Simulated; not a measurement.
BeTe (P6_3mc) under strain

BeTe (P6_3mc) from a database structure, relaxed with r2SCAN. It is hexagonal, P6_3mc (No. 186); a = 3.987 Å, c = 6.581 Å in the conventional setting, 22.65 Å³ an atom. Around Be lie 4 Te at 2.45–2.46 Å; around Te lie 4 Be at 2.45–2.46 Å.

The axes x, y and z are those of this cell:
```
CELL_PARAMETERS angstrom
3.98662 0.00000 0.00000
-1.99331 3.45251 0.00000
0.00000 0.00000 6.58138
ATOMIC_POSITIONS crystal
Be 0.66667 0.33333 0.50074
Be 0.33333 0.66667 0.00074
Te 0.66667 0.33333 0.87426
Te 0.33333 0.66667 0.37426
```

Unstrained: PBE gives an indirect gap of 2.237 eV, from Γ to M; the least direct gap is 2.739 eV at Γ. The r2SCAN gap is indirect, 2.574 eV (Γ to M), below the direct gap of 3.200 eV at Γ. The HSE06 gap is indirect, 2.917 eV (Γ to M), below the direct gap of 3.531 eV at Γ. Meshes: PBE 12×12×4, r2SCAN 12×12×4, HSE06 6×6×4. Strains are changes of length per length. After each strain the atoms were relaxed again with r2SCAN within the symmetry that the strain leaves, so tilts or polar shifts that break it weren't tested; points keep the names that they have in the unstrained zone. (Simulation; spin polarisation is off.)

Changes of the least gap in eV (an overlap counts as a negative gap):
```csv
strain,volume change (%),space group,PBE,r2SCAN,HSE06,"energy rise, r2SCAN (meV/atom)"
uniaxial -0.42 % along z,-0.4,P6_3mc,-0.017,-0.018,-0.018,0.2
isotropic -2.56 % on every length,-7.5,P6_3mc,-0.187,-0.236,-0.237,26.3
```

Uniaxial -0.42 % along z, other directions held. HSE06: the gap goes from 2.917 to 2.899 eV (-0.018 eV); with r2SCAN the top three valence levels at Γ, grouped 2+1 from the top over 194 meV, become 2+1 over 165 meV. Stress change with r2SCAN, compression positive: xx +0.09, yy +0.09, zz +0.59 GPa.

Isotropic -2.56 % on every length. HSE06: the gap goes from 2.917 to 2.680 eV (-0.237 eV); the edges move from Γ → M to Γ → K; with r2SCAN the top three valence levels at Γ, grouped 2+1 from the top over 194 meV, become 2+1 over 238 meV. Stress change with r2SCAN, compression positive: xx +5.26, yy +5.26, zz +5.51 GPa.

No spin-orbit coupling is included; it can move band edges with weight on the heavy atoms by tenths of an eV.

The meshes of the hybrids are coarse, so their gaps aren't converged to the digits shown.

The splittings at Γ are without spin-orbit coupling, which regroups them where it is of like size or larger.

Wall-clock times with 4 atoms in the input: PBE single point (3 runs), 3.3 to 6.3 s each; r2SCAN single point (3 runs), 7.6 to 14 s each; HSE06 single point (3 runs), 71 s to 2.3 min each. They ran on 4 threads of Arm Neoverse N1 or Arm Neoverse V2. Launch command of the longest: `dft run input.yaml --threads 4 --pin off --max-ram 3686MiB --backend cpu --events-out ev --progress --plain --runs-dir out`. This isn't a like-for-like benchmark. The hosts were shared, so the times are rough. The program was a development build.
